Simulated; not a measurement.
Space group P6_3mc (No. 186). a = 4.165 Å, b = 4.165 Å, c = 6.771 Å, α = 90.00°, β = 90.00°, γ = 120.00°
```tsv
atom	site	symmetry	x	y	z
Li	2a	3m.	0.0000	0.0000	0.1526
Be	2b	3m.	0.3333	0.6667	0.0073
Sb	2b	3m.	0.3333	0.6667	0.3901
```

Equation of state of this LiBeSb structure (not necessarily the ground state), with shape and atoms relaxed at each volume where symmetry leaves them free. Method: DFT PBE, scalar-relativistic, plane waves, PAW.

Plane waves to 420 eV, a k mesh through Γ of 9×9×4 on the computed 6-atom cell and Gaussian smearing (0.02 eV); no spin polarisation.

```
V (Å³/atom) E − E(largest V) (meV/atom) P (GPa) gap on mesh (eV)
     14.915                        28.26     9.29              0.78
     15.423                         3.43     6.43              0.82
     15.932                       -12.95     3.96              0.85
     16.440                       -22.09     1.85              0.88
     16.949                       -25.00     0.03              0.92
     17.457                       -22.54    -1.54              0.92
     17.965                       -15.49    -2.88              0.95
     18.643                         0.00    -4.39              0.98
```

Problem. Fit a third-order Birch–Murnaghan equation to E(V).

Solution. V0 = 16.96 Å³/atom, B0 = 56 GPa, B0' = 4.0.

Spin-orbit coupling is left out, which matters for the bands of heavy elements.

Wall times with 6 atoms in the input, where recorded: PBE cell relaxation, 26 s on one thread of Intel Xeon 6975P-C (Granite Rapids); PBE fixed-volume relaxation (7 runs), 50 s to 1.7 min each on one thread (processor not recorded). Each time covers all that its run computed. Some hosts were shared, so the times are rough. The program was a development build.
